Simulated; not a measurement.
## C under changes of volume

One of the cells (10.908 Å³/atom); the others are scaled copies at fixed shape and fractional positions:

```xyz
4
Lattice="1.2332 0.7120 8.2826 -1.2332 0.7120 8.2826 0.0000 -1.4240 8.2826" Properties=species:S:1:pos:R:3 pbc="T T T"
C     0.0000    0.0000    2.1661
C     0.0000    0.0000   18.7315
C     0.0000    0.0000    6.1163
C     0.0000    0.0000   22.6818
```

This isn't the form of C at room conditions, which is graphite.

```yaml
Program: an electronic-structure code
Functional: r2SCAN
Potentials_or_basis: all-electron LAPW, scalar-relativistic
Cutoff: 478 eV (chosen from the basis error)
Basis_error_allowed: 0.002 eV/atom
k_mesh: 12 × 12 × 12
Occupations: fermi-dirac, width 0.05 eV
Spin: no spin polarisation
```

```tsv
volume (Å³/atom)	energy over the lowest point (meV/atom)	pressure (GPa)	gap on the mesh (eV)
10.254	17.91	12.1	0.22
10.472	5.32	6.5	0.21
10.690	0.00	1.4	0.20
10.908	?	?	?
11.126	8.68	-7.5	0.19
11.345	21.54	-11.4	0.18
11.563	39.44	-14.9	0.18
```

Question: What does the run at 10.908 Å³/atom give?

Answer: Energy over the lowest point 1.32 meV/atom; pressure -3.2 GPa; gap on the mesh 0.20 eV.

Worked out: A Birch-Murnaghan fit of order 3 (a polynomial in V^(-2/3)) to the other rows has its minimum at 10.75 Å³/atom with B0 = V·E''(V) = 233 GPa and B' = 3.6 at fixed shape and positions, which overstates the stiffness. It gives 1.32 meV/atom at 10.908 Å³/atom, against the run's 1.32, and -dE/dV = -3.2 GPa, against -3.2. A straight line through the other rows of the gap, of slope -0.34 eV per unit of ln V (its deformation potential), gives 0.20 eV, against the run's 0.20.

Energies are extrapolated to zero smearing.

A mesh can miss the band edges.

Time and hardware: 7 timed runs behind this (r2SCAN single point; inputs of 4 atoms) took 39 to 43 s of wall time each (median 40 s), on 2 threads of Arm Neoverse V1. Launch command: `dft run input.yaml --threads 2 --pin off --max-ram 6144MiB --backend cpu --events-out ev --progress --plain --runs-dir out`. The hosts were shared with other jobs. The program was a development build.
